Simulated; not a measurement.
# Does relaxation matter for the field gradients of CaF2 with an F vacancy?

Start: a supercell of CaF2 (space group Pnma) built from a computed structure from the Materials Project (it need not be an observed phase), with all atoms left at the host's positions.

Space group Cm (No. 8); a = 18.3346, b = 7.1272, c = 11.8582 Å, β = 130.30°.

```csv
site,Wyckoff,site symmetry,x,y,z
Ca1,4b,1,0.5691,0.7500,0.5686
Ca2,4b,1,0.0691,0.7500,0.0686
Ca5,2a,m,0.1809,0.5000,0.4314
Ca6,2a,m,0.6809,0.5000,0.9314
Ca7,2a,m,0.6809,0.5000,0.4314
Ca8,2a,m,0.6809,0.0000,0.9314
Ca9,4b,1,0.4309,0.7500,0.6805
Ca10,4b,1,0.4309,0.2500,0.1805
Ca13,2a,m,0.3191,0.5000,0.3195
Ca14,2a,m,0.3191,0.0000,0.8195
Ca15,2a,m,0.3191,0.0000,0.3195
Ca16,2a,m,0.8191,0.0000,0.8195
F17,4b,1,0.2079,0.7500,0.3222
F18,4b,1,0.7079,0.7500,0.8222
F21,2a,m,0.5421,0.5000,0.6778
F22,2a,m,0.0421,0.5000,0.1778
F23,2a,m,0.5421,0.0000,0.6778
F24,2a,m,0.5421,0.5000,0.1778
F25,4b,1,0.2921,0.7500,0.6564
F26,4b,1,0.2921,0.2500,0.1564
F29,2a,m,0.4579,0.5000,0.3436
F30,2a,m,0.4579,0.0000,0.8436
F31,2a,m,0.9579,0.5000,0.3436
F32,2a,m,0.4579,0.5000,0.8436
F33,2a,m,0.8382,0.5000,0.0350
F34,2a,m,0.3382,0.0000,0.5350
F35,2a,m,0.3382,0.5000,0.0350
F36,4b,1,0.4118,0.7500,0.4650
F37,4b,1,0.9118,0.7500,0.9650
F40,2a,m,0.1618,0.5000,0.1085
F41,2a,m,0.6618,0.5000,0.6085
F42,2a,m,0.1618,0.0000,0.1085
F43,2a,m,0.1618,0.5000,0.6085
F44,4b,1,0.5882,0.7500,0.8915
F45,4b,1,0.0882,0.7500,0.3915
```

One atom of each set is listed; the run and its k-mesh use a cell of 47 atoms with edges of 9.84, 9.84, 9.84 Å.

Level of theory: DFT, PBE, plane waves and PAW, scalar-relativistic, 420 eV cutoff, Γ-centred 3×3×3 k-points, Fermi–Dirac smearing 0.01 eV, cell charge +1.

The largest force at the start is 1.7 eV/Å. Relaxing the ions at fixed cell moves them by 0.280 Å at most (atom 27, F) and 0.114 Å rms.

```tsv
site	moved (Å)	first shell before	first shell after	V_zz before (10²¹ V/m²)	η before
Ca2	0.090	9 F at 2.29–2.72 Å	7 F at 2.26–2.41 Å	-1.98	0.88
Ca5	0.125	8 F at 2.29–2.72 Å	8 F at 2.26–2.50 Å	3.50	0.24
Ca9	0.107	8 F at 2.29–2.72 Å	8 F at 2.25–2.76 Å	4.33	0.54
Ca14	0.052	9 F at 2.29–2.72 Å	9 F at 2.26–2.75 Å	-1.87	0.60
Ca15	0.088	9 F at 2.29–2.72 Å	7 F at 2.28–2.42 Å	-1.83	0.51
F17	0.230	5 Ca at 2.37–2.72 Å	5 Ca at 2.35–2.88 Å	2.43	0.46
F21	0.038	5 Ca at 2.37–2.72 Å	5 Ca at 2.37–2.76 Å	-1.77	0.92
F22	0.029	5 Ca at 2.37–2.72 Å	5 Ca at 2.37–2.71 Å	-0.95	0.18
F24	0.060	5 Ca at 2.37–2.72 Å	5 Ca at 2.33–2.76 Å	-1.35	0.20
F25	0.280	5 Ca at 2.37–2.72 Å	5 Ca at 2.34–2.76 Å	2.85	0.58
F30	0.077	5 Ca at 2.37–2.72 Å	3 Ca at 2.32–2.35 Å; also 2 Ca at 2.83 Å	-2.05	0.13
F32	0.255	5 Ca at 2.37–2.72 Å	3 Ca at 2.31–2.38 Å	2.84	0.89
F34	0.033	4 Ca at 2.29–2.34 Å	4 Ca at 2.26–2.31 Å	1.32	0.79
F40	0.082	4 Ca at 2.29–2.34 Å	4 Ca at 2.24–2.34 Å	1.56	0.44
F43	0.097	4 Ca at 2.29–2.34 Å	4 Ca at 2.29–2.33 Å	1.78	0.26
F45	0.045	4 Ca at 2.29–2.34 Å	4 Ca at 2.26–2.34 Å	1.74	0.16
```

Question: What are V_zz and η after the relaxation?

Answer: 

| site | V_zz after | η after | change of V_zz |
| --- | --- | --- | --- |
| Ca2 | 1.95 | 0.85 | – |
| Ca5 | 2.70 | 0.37 | -0.80 |
| Ca9 | -2.88 | 0.79 | – |
| Ca14 | -2.55 | 0.08 | -0.68 |
| Ca15 | -1.12 | 0.53 | +0.71 |
| F17 | -1.95 | 0.88 | – |
| F21 | -1.68 | 0.13 | +0.09 |
| F22 | -1.88 | 0.01 | -0.93 |
| F24 | -1.13 | 0.81 | +0.22 |
| F25 | 1.76 | 0.53 | -1.09 |
| F30 | -0.85 | 0.06 | +1.20 |
| F32 | -2.15 | 0.62 | – |
| F34 | 1.92 | 0.74 | +0.60 |
| F40 | 2.18 | 0.13 | +0.62 |
| F43 | 1.20 | 0.23 | -0.58 |
| F45 | 1.32 | 0.37 | -0.42 |

The largest change of V_zz along a kept axis is on F30, from -2.05 to -0.85. The whole tensor moves most on F32, by 1.90 along its most changed direction. In per cent, |V_zz| changes by -39 to +36 on Ca, -59 to +98 on F (all sites that start above 0.5, bar those whose gradient vanishes or changes sign or whose main axis turns by over 40°). Where |V_zz| stays above 0.1 and the axes keep their order, η moves most on F21, from 0.92 to 0.13. On Ca14, Ca15, F43, F45, F40, F34 V_xx and V_yy change places (or their axes turn by over 50°), so the two values of η hide a larger change. On Ca9, F32, F17, Ca2 the largest principal value lies along another axis in the second run, so the two V_zz can't be compared directly. The table leaves out 19 of the 35 sites, with |V_zz| up to 4.85; their tensors move by 1.20 at most along any direction. The statements above cover all sites. The host's own positions weren't relaxed first, so part of the change far from the defect can be the host's relaxation.

The defect repeats with the cell of 47 atoms, so it feels its images: sites between two images don't show the values beside a lone defect, and zeros or small values of η there can come from the images' arrangement. Ca and F carry a gradient in the pure host already, so the values there aren't the defect's effect alone. A uniform background compensates the cell's charge.
Before: The neighbours have not yet relaxed around the defect (largest force 1.7 eV/Å), so a real crystal will differ.

Of two timed runs behind this (inputs of 47 atoms), the shorter took 91 s of wall time and the longer 4.2 min, on 4 threads of Arm Neoverse V1. Launch command: `dft run input.yaml --threads 4 --pin off --max-ram 8192MiB --backend cpu --events-out ev --progress --plain --runs-dir out`. The machines were shared, and the program was a development build.
